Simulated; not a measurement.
# WO2: debugging inputs

The task, for WO2: alter the input in ways that users do by mistake, and trace each outcome to its cause.

Computed with an electronic-structure code (DFT PBE, scalar-relativistic, plane waves, PAW for the base; runs at other levels say so in their headings and inputs, unless a step's input says otherwise).

1 further run of the same task is left out (for a broken database entry).

### Step 1. The system as given

Symmetry: P4_2/mnm, No. 136, tetragonal system. The conventional cell has a = 4.860 Å, b = 4.860 Å, c = 2.770 Å, α = 90.00°, β = 90.00°, γ = 90.00°. W (site symmetry mmm) has 6 O at 1.95 to 2.06 Å as nearest neighbours. O (site symmetry m2m) is surrounded by 3 W at 1.95 to 2.06 Å.

Structure file:

```cif
data_structure
_symmetry_space_group_name_H-M 'P 1'
_symmetry_Int_Tables_number 1
_cell_length_a 4.8600
_cell_length_b 4.8600
_cell_length_c 2.7700
_cell_angle_alpha 90.000
_cell_angle_beta 90.000
_cell_angle_gamma 90.000
_cell_volume 65.43
loop_
_atom_site_label
_atom_site_type_symbol
_atom_site_fract_x
_atom_site_fract_y
_atom_site_fract_z
_atom_site_occupancy
W1 W 0.00000 0.00000 0.00000 1
W2 W 0.50000 0.50000 0.50000 1
O1 O 0.30000 0.30000 0.00000 1
O2 O 0.20000 0.80000 0.50000 1
O3 O 0.70000 0.70000 0.00000 1
O4 O 0.80000 0.20000 0.50000 1
```

Source of the structure: the Crystallography Open Database. It is taken as it stands there.

### Step 2. The base run, which the others are set against

File input.yaml:

```yaml
crystal:
  lattice:
    - [4.86, 0.0, 0.0]
    - [0.0, 4.86, 0.0]
    - [0.0, 0.0, 2.77]
  atoms:
    - { symbol: W, position: [0.0, 0.0, 0.0] }
    - { symbol: W, position: [0.5, 0.5, 0.5] }
    - { symbol: O, position: [0.3, 0.3, 0.0] }
    - { symbol: O, position: [0.2, 0.8, 0.5] }
    - { symbol: O, position: [0.7, 0.7, 0.0] }
    - { symbol: O, position: [0.8, 0.2, 0.5] }
basis:
  ecutwfc: 420
kpoints:
  mp_grid: { grid: [8, 8, 12] }
hamiltonian:
  xc: pbe
scf:
  occupations: { method: gaussian, width: 0.1 }
output:
  forces: true
  stress: true
  eigenvalues: true
  populations: true
```

It was run beforehand and gave: -3839.9214 eV/atom at zero smearing, pressure 20.66 GPa, largest force 3.620 eV/Å, no gap on the mesh, in 6 SCF cycles and 28 s.

Besides its fault, a trial may differ from the base in small things (no populations, a cap on cycles, a coarser mesh, a wider smearing) that keep it short.

### Step 3. Trial 1: an altered input

input.yaml: that of step 2 with these lines changed.

```diff
@@ -19,3 +19,3 @@
 scf:
-  occupations: { method: gaussian, width: 0.1 }
+  occupations: { method: fixed }
 output:
@@ -24,2 +24 @@
   eigenvalues: true
-  populations: true
```

Run with:

```
dft run input.yaml --threads 1 --pin off --max-ram 2560MiB --backend cpu --events-out ev --progress --plain --runs-dir out
```

Standard output (excerpt; [...] marks lines left out):

```text
Warning: RAYON_NUM_THREADS=1 ignored (pool sized by the plan → 1); use --threads N
[...]
Pseudopotentials: kind: paw
Pseudopotential: W, paw, valence charge 14, recommended cutoff 420 eV (normal), W.paw
Pseudopotential: O, paw, valence charge 6, recommended cutoff 420 eV (normal), O.paw
Functional definition: PBE
[...]
Crystal: 6 atoms, lattice volume = 65.426 Å³
Basis set: ecut = 420 eV, 1293 PW (Γ), exchange–correlation on 72×72×40 points (8 copies of the dense FFT grid, shifted against one another)
Bands: 32, of which v1, the nominal top of the filled ones, is band 26 counted from 1 (25 counted from 0)
Symmetry: 16 space group operations
Space group: P42/mnm (ITA 136), of the structure as read, at distance tolerance 4.0e-5 Å
k-points: 105 of 768
[...]
SCF iter   1: F=—  HF=-23039.465414 eV  |F-HF|=—  |Δ(HF+E_count)|=         —  Δρ=5.93e-3  dr2=1.88e-2  ethr=1.77e-3  ⟨swp⟩=4.8  Hψ=12796  notcnv=0  defer=398
[...]
SCF iter   7: F=-23039.463322 eV  HF=-23039.463322 eV  |F-HF|=1.83e-8  |Δ(HF+E_count)|=   3.30e-7  Δρ=3.91e-6  dr2=5.84e-9  ethr=1.92e-10  ⟨swp⟩=11.3  Hψ=15020  notcnv=0
WARN: a fill by count may have filled part of one level: at k-index 5 the highest filled band, 15.807940 eV, and the lowest empty band, 15.807940 eV, stand 1.776e-14 eV apart, within the solve's uncertainty, 3.162e-4 eV. If they are one level, whatever splits it, however little, can move [...]
SCF converged after 7 iterations
Free energy (F): -23039.463322 eV
[...]
E sigma→0 (E₀):  -23039.463322 eV
Fermi energy:    15.807940 eV
[...]
--- Forces (eV/Å), atoms counted from 1 ---
  atom   1  W      0.00000000    -0.00000000     0.00000000
  atom   2  W      0.00000000     0.00000000     0.00000000
  atom   3  O     -2.51477703    -2.51477703     0.00000000
  atom   4  O      2.51477703    -2.51477703     0.00000000
  atom   5  O      2.51477703     2.51477703     0.00000000
  atom   6  O     -2.51477703     2.51477703     0.00000000
[...]
--- Stress (GPa, compression-positive) ---
       19.209172       0.000000       0.000000
        0.000000      19.209172       0.000000
        0.000000       0.000000      24.141444
  P = ⅓ Tr σ = 20.8533 GPa (208.533 kbar)
--- Band table (eV; the first three rows and the last of 105) ---
[...]
```

Run time: 30 s. Hardware: 1 thread of Intel Xeon at 2.50GHz (Skylake/Cascade Lake), shared host; peak memory 0.46 GiB.

Cause: The run finishes without an error. The fault is fixed occupations on a metal. Bands cross the Fermi level, so no fixed count of filled bands holds at every k-point. It gives an energy at zero smearing 10.8 meV per atom above the sound run's, a pressure of 20.9 GPa against 20.7 and a largest force of 3.56 eV/Å against 3.62. Remedy: a smearing.

### Step 4. Trial 2: the input is changed

input.yaml: that of step 2 with these lines changed.

```diff
@@ -18,2 +18,3 @@
   xc: pbe
+  hubbard: { sites: [{ species: O, l: f, u_eff: 4.0 }] }
 scf:
@@ -24,2 +25 @@
   eigenvalues: true
-  populations: true
```

Run with:

```
dft run input.yaml --threads 1 --pin off --max-ram 2560MiB --backend cpu --events-out ev --progress --plain --runs-dir out
```

Standard output:

```text
Error: inconsistent input (hamiltonian.hubbard.sites[].l, hamiltonian.hubbard.sites[].shell): the file of O doesn't list 4f, and it can't be added: PBE doesn't bind the shell 4f of the free atom, whose level lies at +1.15 eV. Type an atom or ion with it (hamiltonian.pseudopotentials.projection_atoms), take another file or name another shell
```

Wall time 0.33 s (1 thread of Intel Xeon at 2.50GHz (Skylake/Cascade Lake), shared host); peak memory 0.087 GiB.

Cause: The input was turned down. The fault is a Hubbard U on a shell that the atom lacks. The term needs an orbital to project on. Remedy: the entry removed.

### Step 5. Trial 3

input.yaml: that of step 2 with these lines changed.

```diff
@@ -20,2 +20,5 @@
   occupations: { method: gaussian, width: 0.1 }
+  max_iter: 2
+  convergence: { accept_max_iter: true }
+  initial_density: { chi_scale: 0, normalization: atom }
 output:
@@ -24,2 +27 @@
   eigenvalues: true
-  populations: true
```

Run with:

```
dft run input.yaml --threads 1 --pin off --max-ram 2560MiB --backend cpu --events-out ev --progress --plain --runs-dir out
```

Standard output:

```text
Warning: output.stress: scf.convergence.accept_max_iter lets an SCF close with its threshold on dr2 unmet. What such a close leaves in the stress no threshold then bounds, and a free energy that looks settled does not show it. To mend it, remove scf.convergence.accept_max_iter
settings of this run that can trade accuracy for cost: scf.convergence.accept_max_iter: true. Do not mix this run's numbers with those of runs without the same settings; the input reference describes each key
Warning: RAYON_NUM_THREADS=1 ignored (pool sized by the plan → 1); use --threads N
Engine: dft, x86_64-unknown-linux-gnu
Pseudopotentials: kind: paw
Pseudopotential: W, paw, valence charge 14, recommended cutoff 420 eV (normal), W.paw
Pseudopotential: O, paw, valence charge 6, recommended cutoff 420 eV (normal), O.paw
Functional definition: PBE
  parameter kappa = 0.804
  parameter beta = 0.06672455060314922
  exchange = pbe_x(kappa = kappa, mu = beta*pi^2/3)
  correlation = pbe_c(beta = beta)
Crystal: 6 atoms, lattice volume = 65.426 Å³
Basis set: ecut = 420 eV, 1293 PW (Γ), exchange–correlation on 72×72×40 points (8 copies of the dense FFT grid, shifted against one another)
Bands: 32, of which v1, the nominal top of the filled ones, is band 26 counted from 1 (25 counted from 0)
Symmetry: 16 space group operations
Space group: P42/mnm (ITA 136), of the structure as read, at distance tolerance 4.0e-5 Å
k-points: 105 of 768
Non-local potential: W, projectors of the file, l = 0: 3, l = 1: 2, l = 2: 2, l = 3: 1
Non-local potential: O, projectors of the file, l = 0: 2, l = 1: 2, l = 2: 1
PAW form: soft (Blöchl's): semilocal exchange-correlation on the pseudo side does not see the compensation charge
PAW one-centre angular grid: W, 590 points (default); XC on 64 Gauss nodes
PAW one-centre angular grid: O, 110 points (default); XC on 64 Gauss nodes
Initial density: superposition of atomic densities (neutral atoms: chi_scale 0, normalization atom)
Initial wavefunctions: pseudopotential atomic-orbital guess
Functional: x = pbe(κ = 0.804, μ = 0.2195149727645171), c = pbe(β = 0.06672455060314922)
SCF iter   1: F=—  HF=-23044.993444 eV  |F-HF|=—  |Δ(HF+E_count)|=         —  Δρ=1.82e-1  dr2=2.09e1  ethr=3.10e-3  ⟨swp⟩=5.0  Hψ=31217  notcnv=0
preconditioner: auto → Kerker (q_TF=auto, 2.626 Å⁻¹)  [metal: Δε(μ)=0.001 eV  Ē_g=13.334 eV  σ=0.100 eV  W_gap=0.01  n_scr=22 (ndim 8)  ℏωp=27.5 eV  f_vac=0.000  D(μ)=2.40/eV (n_scr^D=10)]
SCF iter   2: F=-23038.132640 eV  HF=-23040.131862 eV  |F-HF|=2.00e0  |Δ(HF+E_count)|=    4.86e0  Δρ=6.41e-2  dr2=2.79e0  ethr=3.10e-3  ⟨swp⟩=5.2  Hψ=26511  notcnv=0
stopped at the declared iteration budget: scf.max_iter = 2 spent with dr2 = 2.8e0 eV against the standard gate 1.0e-7 eV (scf.convergence.accept_max_iter; the run is reported unconverged — every observable carries the unconverged density's error)
SCF 1 stopped at its iteration budget after 2 iterations (unconverged): F = -23038.132640 eV  dr2 = 2.79e0
SCF stopped at the declared iteration budget after 2 iterations (unconverged)
Free energy (F): -23038.132640 eV
Harris-Foulkes:  -23040.131862 eV  (|F-HF|=2.00e0)
Internal energy: -23038.118366 eV  (E = F + TS)
E sigma→0 (E₀):  -23038.125503 eV
Entropy (-TS):   -0.014274 eV (-2.379 meV/atom)
Fermi energy:    15.350831 eV
--- Per-component energies (eV) ---
  E_band       = -336.945854
  E_kinetic    = 1617.617128
  E_local      = -3163.966219  (includes V_loc(G=0)·N_el)
  E_nonlocal   = 198.777227
  E_hartree    = 1142.589230
  E_xc         = -828.481198
  E_vxc        = -853.742930  (∫ρ·V_xc dr)
  E_paw        = -17762.042861  (= ΣΔE_a)
  E_vpaw       = -396.876564  (= ΣTr[D̂ρ^β])
  E_aug_tail   = 0.010260  (compensation charges beyond the density's cutoff)
  E_ewald      = -4242.621933
  E_smearing   = -0.014274  (= −TS)
  E_closure    = 0.000000  (closes the sum)
  Σ components = -23038.132640   (vs F -23038.132640, Δ=0.00e0)
--- Forces (eV/Å), atoms counted from 1 ---
  atom   1  W      0.00000000    -0.00000000     0.00000000
  atom   2  W      0.00000000     0.00000000     0.00000000
  atom   3  O     -2.49197442    -2.49197442     0.00000000
  atom   4  O      2.49197442    -2.49197442     0.00000000
  atom   5  O      2.49197442     2.49197442     0.00000000
  atom   6  O     -2.49197442     2.49197442     0.00000000
  max |Σ_I F_I| component: 8.88e-16 eV/Å
--- Stress (GPa, compression-positive) ---
       22.706401       0.000000       0.000000
        0.000000      22.706401       0.000000
        0.000000       0.000000      28.330500
  P = ⅓ Tr σ = 24.5811 GPa (245.811 kbar)
--- Band table (eV; the first three rows and the last of 105) ---
  k-point 0: bands = ["-59.8058", "-59.8012", "-24.4652", "-24.4652", "-24.2183", "-24.2183", "-23.9682", "-23.9412", "-7.6559", "-6.7438", "-5.4882", "-5.4882", "4.3069", "4.7878", "5.8454", "7.1611", "7.1611", "8.2009", "8.2009", "9.5600", "9.9637", "9.9637", "10.2103", "10.4715", "13.0981", "13.2405", "15.3397", "16.1873", "16.1873", "18.0290", "18.3007", "18.6152"]
  k-point 1: bands = ["-59.8017", "-59.7972", "-24.4490", "-24.4490", "-24.2124", "-24.2124", "-24.0448", "-24.0195", "-7.5417", "-6.6528", "-5.5588", "-5.5588", "4.4873", "4.9350", "5.9412", "6.8925", "6.8925", "8.5002", "8.5002", "9.1934", "9.8255", "9.8628", "9.8628", "10.4840", "13.3665", "13.5214", "15.2548", "16.0448", "16.0448", "18.3065", "18.4912", "18.4921"]
  k-point 2: bands = ["-59.7905", "-59.7865", "-24.4042", "-24.4042", "-24.2495", "-24.2285", "-24.1968", "-24.1968", "-7.2274", "-6.4098", "-5.7519", "-5.7519", "4.9886", "5.3346", "6.2246", "6.5271", "6.5271", "8.3525", "8.9371", "8.9371", "8.9542", "9.5474", "9.5474", "10.4905", "14.0191", "14.2384", "15.0420", "15.8032", "15.8033", "18.1336", "18.9691", "18.9697"]
  k-point 104: bands = ["-59.7432", "-59.7432", "-25.0232", "-25.0231", "-24.1969", "-24.1969", "-24.1521", "-24.1521", "-6.5887", "-6.5887", "-5.6070", "-5.6070", "5.8943", "5.8943", "6.3371", "6.3371", "7.2088", "7.2088", "7.2517", "7.2517", "9.5450", "9.5450", "9.9384", "9.9384", "15.1731", "15.1731", "15.3211", "15.3211", "18.5625", "18.5625", "20.2695", "20.2695"]
settings of this run that can trade accuracy for cost: scf.convergence.accept_max_iter: true. Do not mix this run's numbers with those of runs without the same settings; the input reference describes each key
```

It took 35 s on 1 thread of Intel Xeon at 2.50GHz (Skylake/Cascade Lake), shared host; peak memory 0.47 GiB.

What went wrong: The run ended without meeting its threshold. The fault is an unconverged density accepted at the iteration limit. The numbers come from a density that isn't self-consistent. The cure is a higher limit and no acceptance.

### Step 6. What came out

```
quantity                                                                  value
 trial 1                  fixed occupations on a metal: converged, wrong result
 trial 2                    a Hubbard U on a shell that the atom lacks: refused
 trial 3  an unconverged density accepted at the iteration limit: not converged
```

In words: The listed cell is far from this method's equilibrium (20.7 GPa, forces up to 3.62 eV/Å), so its values are not those of the relaxed crystal. Of the 3 altered inputs in this session: 1 refused, 1 not converged or ended by an error and 1 finished with a wrong result. Those that finish are the dangerous kind: their numbers look like results, and only the log's warnings or a comparison with a sound run give them away. The runs treat W without spin-orbit coupling. Spin polarisation is off in the runs that give these values; a magnetic solution could lie lower.
